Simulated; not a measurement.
ZrC: stiffness from a series of strains

```yaml
crystal:
  lattice:
    - [0.00000, 2.35021, 2.35021]
    - [2.35021, 0.00000, 2.35021]
    - [2.35021, 2.35021, 0.00000]
  atoms:
    - { symbol: Zr, position: [0.50000, 0.50000, 0.50000] }
    - { symbol: C, position: [0.00000, 0.00000, 0.00000] }
```

Atom numbers follow the list: Zr1, C2.

The cell is a measured one (Crystallography Open Database entry 1562921); the temperature and pressure of the measurement aren't taken into account, and nothing was relaxed.

All numbers below come from DFT, PBE, all-electron LAPW, scalar-relativistic.

Sampling and basis: a Γ-centred 15×15×15 k mesh, Fermi–Dirac smearing of 0.05 eV, basis error target 0.25 meV/atom, no spin polarisation.

The strain is applied along the Cartesian axes of the cell as listed (the other components stay zero). Fractional coordinates are held (clamped ions).

σ is the change of stress from the unstrained cell, whose pressure is 1.23 GPa (positive in compression); in σ tension is positive, so slopes are stress–strain coefficients at that pressure. In a metal the k mesh adds noise.

Only quantities that a quadratic follows smoothly over the whole series are listed; rougher ones are left out.

| εxx = εyy | σzz (GPa) | σxx (GPa) |
| --- | --- | --- |
| -0.0300 | -6.81 | -20.71 |
| -0.0200 | -4.46 | -12.99 |
| -0.0100 | -2.18 | -6.11 |
| 0.0000 | 0.00 | 0.00 |
| 0.0200 | 4.07 | 10.18 |
| 0.0300 | 5.93 | 14.39 |

(1) Fit the series and read off the stiffness at zero strain.

(2) One run, at εxx = εyy = 0.0100, is withheld. Predict its row.

Answers

(1) Least-squares fits y = p0 + p1 x + p2 x² to the rows give σzz (GPa): p1 = 213, p2 = -490; σxx (GPa): p1 = 583, p2 = -3500. So 2 C12 = 213 GPa and C11 + C12 = 583 GPa.

(2) The fits give 2.08, 5.50; the run gave 2.09, 5.41.

Time and hardware: 7 timed runs behind this (inputs of 2 atoms) took 24 to 40 s of wall time each (median 30 s), on one thread of Intel Xeon 6975P-C (Granite Rapids) or Intel Xeon Platinum 8488C (Sapphire Rapids). Launch command: `dft run input.yaml --threads 1 --pin off --max-ram 3072MiB --backend cpu --events-out ev --progress --plain --runs-dir out`. The hosts were shared, and the program was a development build.
